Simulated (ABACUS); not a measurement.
## PbI2: equation of state with LDA

Crystal: PbI2.

```
CELL_PARAMETERS angstrom
4.55500 0.00000 0.00000
-2.27750 3.94475 0.00000
0.00000 0.00000 6.97700
ATOMIC_POSITIONS crystal
Pb 0.00000 0.00000 0.00000
I 0.66667 0.33333 0.73500
I 0.33333 0.66667 0.26500
```

```
Program             : ABACUS 3.10.1
Task                : equation of state
Functional          : LDA
Potentials or basis : PseudoDojo NC SR 0.4.1 LDA standard
Cutoff              : 966 eV
Density cutoff      : 3864 eV
Basis               : plane waves
k mesh              : 6 × 6 × 3
Occupations         : fermi-dirac, width 0.05 eV
Spin                : no spin polarisation
```

```yaml
Equilibrium_volume: 40.29 Å³/atom
Bulk_modulus_at_fixed_shape_and_positions: 31 GPa
Pressure_derivative_of_the_bulk_modulus: "4.7 (rough: it moves with the points fitted)"
```

Energy against volume, from the lowest point:
```
volume (Å³/atom)  energy (meV/atom)
          39.281               1.52
          40.953               0.00
          42.624              10.76
          44.296              31.21
```

All runs of the series together: 62 s on 4 threads of Intel(R) Xeon(R) Platinum 8259CL CPU @ 2.50GHz (Skylake/Cascade Lake), with other jobs on the host.

Caveat: the cell was scaled at fixed shape and fractional positions, which overstates the stiffness of a crystal with free parameters, most of all of layers and chains. The run has no spin-orbit coupling, so splittings on I, Pb are missing.
